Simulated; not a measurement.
SrAgAs: settings compared

input.yaml:

```yaml
crystal:
  lattice:
    - [4.497862, 0.0, 0.0]
    - [-2.248931, 3.895263, 0.0]
    - [0.0, 0.0, 8.233996]
  atoms:
    - { symbol: Sr, position: [0.0, 0.0, 0.0] }
    - { symbol: Sr, position: [0.0, 0.0, 0.5] }
    - { symbol: Ag, position: [0.3333, 0.6667, 0.75] }
    - { symbol: Ag, position: [0.6666, 0.3333, 0.25] }
    - { symbol: As, position: [0.3333, 0.6667, 0.25] }
    - { symbol: As, position: [0.6666, 0.3333, 0.75] }
  symmetry: { tolerance: 0.0003 }
kpoints:
  mp_grid: { grid: [5, 5, 3], shift: [0, 0, 0] }
magnetization:
  spin_polarized: false
scf:
  occupations: { method: fermi_dirac }
hamiltonian:
  pseudopotentials: { kind: paw }
  xc: pbe
basis:
  ecutwfc: 420
output:
  forces: true
  stress: true
  eigenvalues: true
```

Launch command:

```bash
dft run input.yaml --threads 1 --pin off --max-ram 2560MiB --backend cpu --events-out ev --progress --plain --runs-dir out
```

Origin of the cell: a database entry, scaled a little.

The smearing width isn't typed, so it takes its default of 0.1 eV.

Output of this run (shortened):

```
Warning: the atoms were moved onto the symmetric positions of the space group found under crystal.symmetry.tolerance 3.0e-4 (fractional; no operation is sought that the atoms, as they stand i […]
Pseudopotentials: kind: paw
Pseudopotential: Sr, paw, valence charge 10, recommended cutoff 420 eV (normal), Sr.paw
Pseudopotential: Ag, paw, valence charge 19, recommended cutoff 420 eV (normal), Ag.paw
Pseudopotential: As, paw, valence charge 15, recommended cutoff 420 eV (normal), As.paw
Functional definition: PBE
  exchange = pbe_x(kappa = kappa, mu = beta*pi^2/3)
  correlation = pbe_c(beta = beta)
Crystal: 6 atoms, lattice volume = 144.263 Å³
Basis set: ecut = 420 eV, 2829 PW (Γ), exchange–correlation on 64×64×120 points (8 copies of the dense FFT grid, shifted against one another)
Bands: 53, of which v1, the nominal top of the filled ones, is band 44 counted from 1 (43 counted from 0)
Symmetry: 24 space group operations
[… 8 lines left out …]
Initial density: superposition of atomic densities (neutral atoms: chi_scale 0, normalization atom), corrected by the library's trained network
Functional: x = pbe(κ = 0.804, μ = 0.219515), c = pbe(β = 0.066725)
SCF iter   1: F=—  HF=-31986.483358 eV  Δρ=2.19e-3  dr2=1.03e-2  defer=2
SCF iter   2: F=—  HF=-31986.486578 eV  Δρ=1.22e-3  dr2=3.05e-3  defer=2
SCF iter   3: F=—  HF=-31986.486350 eV  Δρ=6.66e-4  dr2=1.20e-3  defer=2
SCF iter   4: F=—  HF=-31986.486244 eV  Δρ=1.81e-4  dr2=8.60e-5  defer=2
SCF iter   5: F=—  HF=-31986.486235 eV  Δρ=8.43e-5  dr2=2.65e-5  defer=2
SCF iter   6: F=—  HF=-31986.486231 eV  Δρ=3.82e-5  dr2=5.29e-6  defer=2
SCF iter   7: F=—  HF=-31986.486230 eV  Δρ=1.79e-5  dr2=6.69e-7  defer=2
SCF iter   8: F=-31986.486230 eV  HF=-31986.486230 eV  Δρ=4.49e-6  dr2=3.89e-8
SCF 1 converged in 8 iterations: F = -31986.486230 eV  dr2 = 3.89e-8
SCF converged after 8 iterations
Free energy (F): -31986.486230 eV
Harris-Foulkes:  -31986.486230 eV  (|F-HF|=9.77e-9)
Internal energy: -31986.473489 eV  (E = F + TS)
E sigma→0 (E₀):  -31986.479859 eV
Entropy (-TS):   -0.012741 eV (-2.124 meV/atom)
Fermi energy:    11.680929 eV
--- Per-component energies (eV) ---
  E_band       = -1267.721522
  E_kinetic    = 1756.268121
  E_local      = -11122.805750  (includes V_loc(G=0)·N_el)
  E_nonlocal   = -778.333767
  E_hartree    = 5137.658597
  E_xc         = -877.950123
  E_vxc        = -956.770696  (∫ρ·V_xc dr)
  E_paw        = -16864.240057  (= ΣΔE_a)
  E_vpaw       = -441.399350  (= ΣTr[D̂ρ^β])
  E_aug_tail   = 0.000641  (compensation charges beyond the density's cutoff)
  E_ewald      = -9237.071151
  E_smearing   = -0.012741  (= −TS)
  Σ components = -31986.486230   (vs F -31986.486230, Δ=0.00e0)
--- Forces (eV/Å), atoms counted from 1 ---
  atom   1  Sr    -0.000000     0.000000     0.000000
  atom   2  Sr     0.000000     0.000000     0.000000
  atom   3  Ag    -0.000000     0.000000    -0.000000
  atom   4  Ag    -0.000000    -0.000000     0.000000
  atom   5  As     0.000000     0.000000    -0.000000
  atom   6  As     0.000000    -0.000000     0.000000
  max |Σ_I F_I| component: 6.25e-17 eV/Å
--- Stress (GPa, compression-positive) ---
        3.531750       0.000000       0.000000
        0.000000       3.531750       0.000000
        0.000000       0.000000       2.622800
  P = ⅓ Tr σ = 3.2288 GPa (32.288 kbar)
```

The same input was run again with these changes:

1. `crystal.symmetry` { tolerance: 0.0003 } → { detect: false }
2. `scf.lower_state_search` default → "off"; `hamiltonian.hubbard` default → { sites: [{ species: Ag, l: d, u_eff: 5.0 }], double_counting: fll }
3. `scf.n_extra_bands` default → 4; `scf.algorithm` default → density_mixing; `crystal.symmetry` { tolerance: 0.0003 } → { detect: false }

```
 run        end  SCF iterations  P (GPa)  max force component (eV/Å)  moment (μB)  ΔE(σ→0) (meV/atom)
base  converged               8     3.23                       0.000            –                   0
   1  converged               8     3.23                       0.002            –                0.00
   2  converged               9     4.06                       0.000            –                   –
   3  converged               8     3.23                       0.002            –                0.00
```

Energies are compared only where functional, datasets, charge and starting cell are the same.

Caveats of the base run: the k mesh is coarse if the cell is a metal.

The base run took 6.1 s on 1 thread of Arm Neoverse V1, on a shared host, peak memory 0.41 GiB, from the program's own first density.
